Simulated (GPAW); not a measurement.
Set up this calculation in GPAW 26.7.0, as an ASE script.

```yaml
Task: single point
Functional: PW91
Potentials_or_basis: PAW data sets generated in the run's folder for this functional
Cutoff: 600 eV
Basis: pw
k_mesh: 10 × 10 × 6
Occupations: fermi-dirac, width 0.05 eV
Spin: no spin polarisation
Maxiter: 150
```

The system is TiMo.

```xyz
2
Lattice="1.5936 -2.3604 0.0000 1.5936 2.3604 0.0000 0.0000 0.0000 4.2507" Properties=species:S:1:pos:R:3 pbc="T T T"
Mo    0.0000    0.0000    0.0000
Ti    1.5936    0.0000    2.1254
```

The cell comes from a database or a generator and needn't be the stable form of this composition.

The input as run:

run.py

```python
from ase import Atoms
from ase.dft.bandgap import bandgap
from ase.io import write
from ase.units import GPa
from gpaw import GPAW, PW, setup_paths

setup_paths.insert(0, '.')

atoms = Atoms(['Mo', 'Ti'],
              cell=[[1.593572, -2.3604228448, 0.0],
                    [1.593572, 2.3604228448, 0.0],
                    [0.0, 0.0, 4.2507215034]],
              scaled_positions=[[0.0, 0.0, 0.0],
                                [0.5, 0.5, 0.5]],
              pbc=True)

calc = GPAW(mode=PW(600),
            xc='GGA_X_PW91+GGA_C_PW91',
            kpts={'size': (10, 10, 6), 'gamma': True},
            occupations={'name': 'fermi-dirac', 'width': 0.05},
            nbands=26,
            convergence={'density': 1e-05, 'energy': 1e-05},
            maxiter=150,
            txt='gpaw.txt')
atoms.calc = calc
energy = atoms.get_potential_energy()
forces = atoms.get_forces()
stress = atoms.get_stress()
calc.write('gs.gpw')
write('result.traj', atoms)
print(f'Energy: {energy:.6f} eV')
print('Forces (eV/A):')
print(forces.round(4))
print('Stress (GPa):', (stress / GPa).round(3))
print('Fermi level:', round(calc.get_fermi_level(), 4), 'eV')
print(f'Gap: {bandgap(calc)[0]:.4f} eV, direct: {bandgap(calc, direct=True)[0]:.4f} eV')
```

Potentials or basis: PAW data sets generated in the run's folder for this functional, pw.

Run with:

```sh
$ gpaw-setup -f GGA_X_PW91+GGA_C_PW91 Mo Ti
$ OMP_NUM_THREADS=1 python run.py
```

It gave:

* Pressure: -0.9 GPa
* Band gap on the k mesh: none (metal or under the smearing width)

Run time: 41 s on 1 thread of Intel(R) Xeon(R) 6975P-C (Granite Rapids), on a shared host, peak memory 0.21 GiB.
